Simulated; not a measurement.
Crystal: ZrSe3.

```
Zr Se
1.0
     5.41090    0.00000    0.00000
     0.00000    3.74880    0.00000
    -1.22942    0.00000    9.36363
Zr Se
2 6
Direct
  0.71500 0.75000 0.34400
  0.28500 0.25000 0.65600
  0.11200 0.75000 0.83100
  0.88800 0.25000 0.16900
  0.54400 0.75000 0.82600
  0.45600 0.25000 0.17400
  0.23800 0.75000 0.44600
  0.76200 0.25000 0.55400
```

- Program: an electronic-structure code
- Task: single point
- Functional: PBEsol
- Potentials or basis: built-in PAW
- Cutoff: 420 eV (not typed: the program's choice for these potentials)
- k mesh: 5 × 7 × 3
- Occupations: fermi-dirac, width 0.05 eV
- Spin: no spin polarisation

On this cell: pressure -0.4 GPa; largest force 0.273 eV/Å; band gap on the k mesh 0.53 eV, indirect (least direct gap 0.60 eV).

The same run follows on a disturbed copy (atoms moved at random, drawn with an rms of 0.05 Å):

```xyz
8
Lattice="5.4109 0.0000 0.0000 0.0000 3.7488 0.0000 -1.2294 0.0000 9.3636" Properties=species:S:1:pos:R:3 pbc="T T T"
Zr    3.4164    2.8353    3.2405
Zr    0.7278    0.9354    6.1331
Se   -0.4090    2.8582    7.7849
Se    4.5794    0.8634    1.5942
Se    1.9559    2.8051    7.7313
Se    2.2287    0.9614    1.6196
Se    0.7128    2.8024    4.1996
Se    3.4561    0.9119    5.1921
```

**Question.** What does the disturbed cell give?

**Answer.** The energy moves by +3.3 meV/atom; pressure -0.5 GPa; largest force 0.468 eV/Å; band gap on the k mesh 0.61 eV, indirect (least direct gap 0.66 eV).

Forces on the atoms (eV/Å):
```
Zr   0.029 -0.388 -0.260
Zr   0.219  0.079  0.405
Se  -0.074 -0.114 -0.018
Se   0.159  0.180  0.061
Se  -0.086 -0.042 -0.144
Se  -0.115  0.074  0.146
Se   0.046  0.077 -0.382
Se  -0.178  0.135  0.193
```

Stress tensor (GPa, compression positive):
```
-1.17  0.25 -0.37
 0.25 -0.79 -0.45
-0.37 -0.45  0.32
```

Caveats: odd divisions of the mesh miss points on the zone boundary, where band edges often lie, so the gap on the mesh can be too wide; the PAW data sets come from PBE, with cores solved anew for the run's functional, which leaves a small shift of forces and pressure; this functional lacks dispersion, which binds the layers, so the pressure and a relaxed spacing across them are unreliable (some runs).

A k mesh can miss the band edges.

Timing: of two timed runs behind this (PBEsol single point; inputs of 8 atoms), the shorter took 2.9 s of wall time and the longer 7.5 s, on 4 threads of Intel Xeon 6975P-C (Granite Rapids). Launch command: `dft run input.yaml --threads 4 --pin off --max-ram 11264MiB --backend cpu --events-out ev --progress --plain --runs-dir out`. The hosts were shared with other jobs. The program was a development build.
